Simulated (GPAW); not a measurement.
Crystal: SbAs.

```xyz
2
Lattice="2.0327 1.1736 3.7166 -2.0327 1.1736 3.7166 0.0000 -2.3472 3.7166" Properties=species:S:1:pos:R:3 pbc="T T T"
Sb    0.0000    0.0000    2.5544
As    0.0000    0.0000    8.5954
```

The cell is a database's computed one.

* Program: GPAW 26.7.0
* Task: relaxation of cell and atoms
* Functional: LDA
* Potentials or basis: the program's PAW data sets (release 1.2.1) made for this functional
* Cutoff: 600 eV
* Basis: pw
* k mesh: 6 × 6 × 6
* Occupations: fermi-dirac, width 0.05 eV
* Spin: no spin polarisation

At the start: pressure -3.3 GPa; volume 26.60 Å³/atom.

Q: How do energy, volume and symmetry change on relaxing?

A: Over 10 steps the energy falls by 24.4 meV/atom and the volume is 24.57 Å³/atom (-7.6 %); space group R3m (No. 160, to 0.05 Å).

The path:
| step | energy change (eV) | largest force (eV/Å) | pressure (GPa) | volume (Å³) |
| --- | --- | --- | --- | --- |
| 1 | 0.0000 | 0.0588 | -3.34 | 53.20 |
| 2 | -0.0119 | 0.0217 | -2.64 | 52.57 |
| 3 | -0.0319 | 0.2860 | 0.14 | 50.29 |
| 4 | -0.0344 | 0.2546 | 0.16 | 50.15 |
| 5 | -0.0464 | 0.0266 | 0.24 | 49.07 |
| 6 | -0.0469 | 0.0536 | 0.08 | 49.11 |
| 7 | -0.0478 | 0.0765 | -0.11 | 49.14 |
| 8 | -0.0485 | 0.0614 | -0.17 | 49.15 |
| 9 | -0.0488 | 0.0234 | -0.09 | 49.14 |
| 10 | -0.0488 | 0.0027 | -0.02 | 49.13 |

Final structure:
```
Sb As
1.0
     2.01116    1.16114    3.50653
    -2.01116    1.16114    3.50653
     0.00000   -2.32229    3.50653
Sb As
1 1
Cartesian
  0.0000 0.0000 2.4479
  0.0000 0.0000 8.0716
```

Caveat: the real-space grid changes only in steps as the cell moves.

A run of the LDA cell relaxation behind this (2 atoms in its input) took 93 s of wall time on one thread of Intel Xeon 6975P-C (Granite Rapids). The host was shared with other jobs.
